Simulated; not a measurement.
NbGa₃ under compression and expansion

```
Nb Ga
1.0
    -1.89650    1.89650    4.35245
     1.89650   -1.89650    4.35245
     1.89650    1.89650   -4.35245
Nb Ga
1 3
Direct
  0.00000 0.00000 0.00000
  0.50000 0.50000 0.00000
  0.75000 0.25000 0.50000
  0.25000 0.75000 0.50000
```

The cell comes from COD entry 8107412, which wasn't checked; take it as a given geometry.

All numbers are computed: DFT, LDA, all-electron LAPW, scalar-relativistic; DFT, LDA, PAW with the program's default frozen-core files, scalar-relativistic.

For LAPW: a Γ-centred 14×14×14 k mesh, Fermi–Dirac smearing of 0.05 eV, basis error target 0.5 meV/atom, no spin polarisation. PAW takes a cutoff of 420 eV at this cell (files made with PBE, cores remade for this functional). The runs share mesh, smearing and spin set-up. Plane-wave (PAW) pressures include the program's estimate of the Pulay term.

The cell above is scaled evenly, with fractional coordinates and shape held.

```json
{"V/V(cell)": "0.9400", "V (Å³/atom)": "14.715", "P, LAPW (GPa)": "3.29", "P, PAW (GPa)": "3.25", "free energy over the lowest listed, PAW (meV/atom)": "3.1"}
{"V/V(cell)": "0.9600", "V (Å³/atom)": "15.028", "P, LAPW (GPa)": "0.04", "P, PAW (GPa)": "0.00", "free energy over the lowest listed, PAW (meV/atom)": "0.0"}
{"V/V(cell)": "0.9800", "V (Å³/atom)": "15.341", "P, LAPW (GPa)": "-2.86", "P, PAW (GPa)": "-2.89", "free energy over the lowest listed, PAW (meV/atom)": "2.9"}
{"V/V(cell)": "0.9900", "V (Å³/atom)": "15.498", "P, LAPW (GPa)": "-4.18", "P, PAW (GPa)": "-4.21", "free energy over the lowest listed, PAW (meV/atom)": "6.4"}
{"V/V(cell)": "1.0000", "V (Å³/atom)": "15.655", "P, LAPW (GPa)": "-5.42", "P, PAW (GPa)": "-5.46", "free energy over the lowest listed, PAW (meV/atom)": "11.1"}
{"V/V(cell)": "1.0100", "V (Å³/atom)": "15.811", "P, LAPW (GPa)": "-6.59", "P, PAW (GPa)": "-6.62", "free energy over the lowest listed, PAW (meV/atom)": "17.0"}
{"V/V(cell)": "1.0200", "V (Å³/atom)": "15.968", "P, LAPW (GPa)": "?", "P, PAW (GPa)": "?", "free energy over the lowest listed, PAW (meV/atom)": "?"}
{"V/V(cell)": "1.0400", "V (Å³/atom)": "16.281", "P, LAPW (GPa)": "-9.70", "P, PAW (GPa)": "-9.73", "free energy over the lowest listed, PAW (meV/atom)": "41.1"}
{"V/V(cell)": "1.0600", "V (Å³/atom)": "16.594", "P, LAPW (GPa)": "-11.49", "P, PAW (GPa)": "-11.52", "free energy over the lowest listed, PAW (meV/atom)": "61.9"}
```

Q: Fill in the row V/V(cell) = 1.0200.

A: P, LAPW (GPa) = -7.69, P, PAW (GPa) = -7.72, free energy over the lowest listed, PAW (meV/atom) = 24.0.

Q: What do Birch–Murnaghan fits to the pressures give?

A: LAPW: V0 = 15.03 Å³/atom, B0 = 147 GPa, B0′ = 4.8; PAW: V0 = 15.03 Å³/atom, B0 = 147 GPa, B0′ = 4.8.

PAW's V0 lies -0.03 % from the all-electron value and its B0 0.1 %. With shape and internal coordinates held, B0 is an upper bound to the relaxed modulus.

Run times: 18 timed runs behind this (inputs of 4 atoms) took 19 s to 7.6 min of wall time each (median 2.3 min), on one thread of AMD EPYC 7R43 (Zen 3) or Arm Neoverse V1. Launch command: `dft run input.yaml --threads 1 --pin off --max-ram 4096MiB --backend cpu --events-out ev --progress --plain --runs-dir out`. The hosts were shared with other jobs. The program was a development build.
